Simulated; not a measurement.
ThP:

```
CELL_PARAMETERS angstrom
0.00000 2.91200 2.91200
2.91200 0.00000 2.91200
2.91200 2.91200 0.00000
ATOMIC_POSITIONS crystal
Th 0.50000 0.50000 0.50000
P 0.00000 0.00000 0.00000
```

Base run:

* Program: an electronic-structure code
* Functional: LDA
* Potentials or basis: built-in PAW
* Cutoff: 420 eV (not typed: the program's choice for these potentials)
* k mesh: 8 × 8 × 8
* Occupations: gaussian, width 0.02 eV
* Spin: no spin polarisation

Its results: band gap on the k mesh none (metal or under the smearing width); pressure -2.9 GPa.

**Question.** The run is repeated on the same cell with these changes: functional from LDA to PBE. What comes out?

**Answer.** Band gap on the k mesh none (metal or under the smearing width); pressure 2.0 GPa.

PBE binds less tightly than LDA, so the same cell stands under more pressure.

Caveats: spin-orbit coupling is left out, which moves the levels of the heavy elements; the PAW data sets come from PBE, with cores solved anew for the run's functional, which leaves a small shift of forces and pressure (some runs).

Wall-clock times with 2 atoms in the input: PBE single point, 0.66 s; LDA single point, 0.67 s. They ran on 2 threads of Arm Neoverse V2. The times give a sense of scale, and aren't a controlled comparison. The hosts were shared, and the program was a development build.
